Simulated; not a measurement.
**Calculated gradients around a point defect for SrCl2 with an Sr vacancy**

Defect: an Sr vacancy, cell charge -2, 23 atoms; a supercell of SrCl2 (fluorite type, Fm-3m) built from a COD entry, with all atoms left at the host's positions.

Space group Fm-3m (No. 225); a = 13.9420 Å.

| site | Wyckoff | site symmetry | x | y | z |
| --- | --- | --- | --- | --- | --- |
| Sr1 | 24d | m.mm | 0.2500 | 0.2500 | 0.0000 |
| Sr7 | 4b | m-3m | 0.5000 | 0.5000 | 0.5000 |
| Cl8 | 32f | .3m | 0.1250 | 0.1250 | 0.1250 |
| Cl11 | 32f | .3m | 0.6250 | 0.3750 | 0.3750 |

One atom of each set is listed; the run and its k-mesh use a cell of 23 atoms with edges of 9.86, 9.86, 9.86 Å.

The vacancy sits at fractional position (0.0000, 0.0000, 0.0000).

All values are calculated (DFT, PBE, plane waves and PAW, scalar-relativistic, 420 eV cutoff, Γ-centred 3×3×3 k-points, Fermi–Dirac smearing 0.01 eV, cell charge -2), not measured.

V_zz is the principal component of the electric field gradient with the largest magnitude, η = (V_xx − V_yy)/V_zz and C_Q = eQV_zz/h.

Moments used: Q(35Cl) = -81.12 mb; Q(87Sr) = 305.0 mb.

(1) List the sites by distance from the defect with their parameters.

Results:

(1) The run is not spin-polarised.

```tsv
site	atoms alike	distance (Å)	V_zz (10²¹ V/m²)	η	C_Q (MHz)
Cl8	8	3.02	-3.71	0.00	7.28
Sr1	6	4.93	2.06	0.74	15.2
Cl11	8	5.78	0.17	0.00	-0.326
Sr7	1	6.97	0.00	–	0
```

In the pure host every site is cubic and has no gradient, so all of these come from the defect and its images.

The defect repeats with the cell of 23 atoms, so it feels its images. Sr1, Cl11 and Sr7 lie about as near to a second image as to the first, so V_zz and η there (zeros too) aren't those beside a lone defect. A uniform background compensates the cell's charge. Without spin–orbit coupling (the program notes it for Sr) the gradients can shift by some per cent, and by up to a factor of two, as the program warns. The neighbours have not yet relaxed around the defect (largest force 0.42 eV/Å), and relaxing can change the values around it severalfold.

Time and hardware: the run behind this (23 atoms in its input) took 66 s (wall time) on one thread of Intel Xeon at 2.5 GHz (Skylake/Cascade Lake), with a peak memory of 1 GiB. Launch command: `dft run input.yaml --threads 1 --pin off --max-ram 3072MiB --backend cpu --events-out ev --progress --plain --runs-dir out`. The machine was shared with other jobs. The program was a development build.
